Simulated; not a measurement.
SrCoO3: do energies and stresses tell the same story?

Computed with an electronic-structure code, DFT PBE, scalar-relativistic, plane waves, PAW.

Settings: cutoff 420 eV, Γ-centred mesh 10×10×10 on the computed 5-atom cell, Gaussian smearing of 0.10 eV; collinear spin from starting moments 0 1.96 0.19 0.19 0.19 μB.

Relaxed cell: Pm-3m, a = 3.829 Å, b = 3.829 Å, c = 3.829 Å, α = 90.00°, β = 90.00°, γ = 90.00°, 5 atoms in the primitive cell. Whether it is the stable form of this composition wasn't checked.

Energies at zero smearing and pressures from the stress tensor, at volumes with shape and atoms relaxed:
| V (Å³/atom) | E − E(first) (meV/atom) | P (GPa) |
| --- | --- | --- |
| 9.879 | 0.00 | 26.43 |
| 10.216 | -46.33 | 18.06 |
| 10.553 | -76.58 | 11.00 |
| 10.890 | -93.19 | 5.04 |
| 11.227 | -98.23 | -0.02 |
| 11.563 | -93.48 | -4.28 |
| 11.900 | -80.47 | -7.79 |
| 12.349 | -53.12 | -11.50 |

Check P = −dE/dV between neighbouring volumes, and get the bulk modulus from the pressures alone.

With 1 eV/Å³ = 160.2 GPa:
```
middle V (Å³/atom)  −ΔE/ΔV (GPa) mean P (GPa)
            10.048        22.039        22.244
            10.385        14.392        14.533
            10.721         7.900         8.020
            11.058         2.398         2.508
            11.395        -2.258        -2.151
            11.732        -6.193        -6.037
            12.125        -9.757        -9.645
```

The two differ by 0.21 GPa at most. The mean of two end pressures misses the average over a step by about ΔV² P″/12, up to 0.11 GPa here; with that taken off 0.10 GPa remains. The stress is the derivative of the free energy, not of the energy at zero smearing, and with free energies 0.03 GPa remains. The largest site moment goes from 1.69 to 1.93 μB along the series, which bends P(V). Around V = 11.227 Å³/atom, the two neighbours give B = −V ΔP/ΔV = 11.227 × 9.32 / 0.674 = 155.3 GPa, against B0 = 153.4 GPa from the Birch–Murnaghan fit of the energies.

The cell holds one magnetic atom, so it can only be ferromagnetic; an antiferromagnetic order may lie lower.

Only this magnetic start was tried.

Symmetry holds off the tilts and polar distortions that many cubic perovskites undergo.

Cost: 9 runs of about 1.9 core-minutes in all, on Intel Xeon 6975P-C (Granite Rapids) (shared hosts).